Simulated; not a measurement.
Runs of the program on GaGeTe. The structure is trigonal, space group R-3m (No. 166). The conventional cell has a = 4.072 Å, b = 4.072 Å, c = 36.015 Å, α = 90.00°, β = 90.00°, γ = 120.00°. Te (site symmetry 3m) has 3 Ga at 2.67 Å as nearest neighbours. Around Ge (site symmetry 3m) lie 1 Ga at 2.44 Å and 3 Ge at 2.48 Å. Ga (site symmetry 3m) is surrounded by 1 Ge at 2.44 Å and 3 Te at 2.67 Å. The cell is a database's computed one.

```tsv
level	gap on the mesh (eV)	pressure (GPa)	relaxed volume (Å³/atom)
PBE+D4	none	0.0	27.29
PBE	(a)	0.0	30.53
PBE+D3(BJ)	none	0.0	27.57
PBE+D3(BJ)-ATM	none	0.0	(b)
```

Alike in all rows: task relaxation of cell and atoms; potentials or basis built-in PAW; no spin polarisation; cell relaxed; k mesh 8 × 8 × 8; cutoff (eV) 420; smearing fermi-dirac 0.05 eV.

Question: Estimate the missing entries.

Answer: (a) 0.27; (b) 27.74.

Caveats: the plane-wave basis is chosen anew once the cell has moved, so the energies of steps on either side of that aren't comparable; pairwise dispersion overbinds metals, which lowers pressure and volume (some runs); spin-orbit coupling is left out, which moves the levels of the heavy elements (some runs).

A k mesh can miss the band edges, and the runs leave out spin-orbit coupling on Ga, Ge, Te.

A gap of «none» marks a metal or a gap under the smearing width.

Run times: 4 timed runs behind this (inputs of 6 atoms) needed 94 s to 2.4 min of wall time each, on 2 threads of Arm Neoverse V2. Of these: PBE+D3(BJ) cell relaxation, 94 s; PBE+D4 cell relaxation, 1.8 min; PBE cell relaxation, 2.4 min. The times give a sense of scale, and aren't a controlled comparison. The hosts were shared, and the program was a development build.
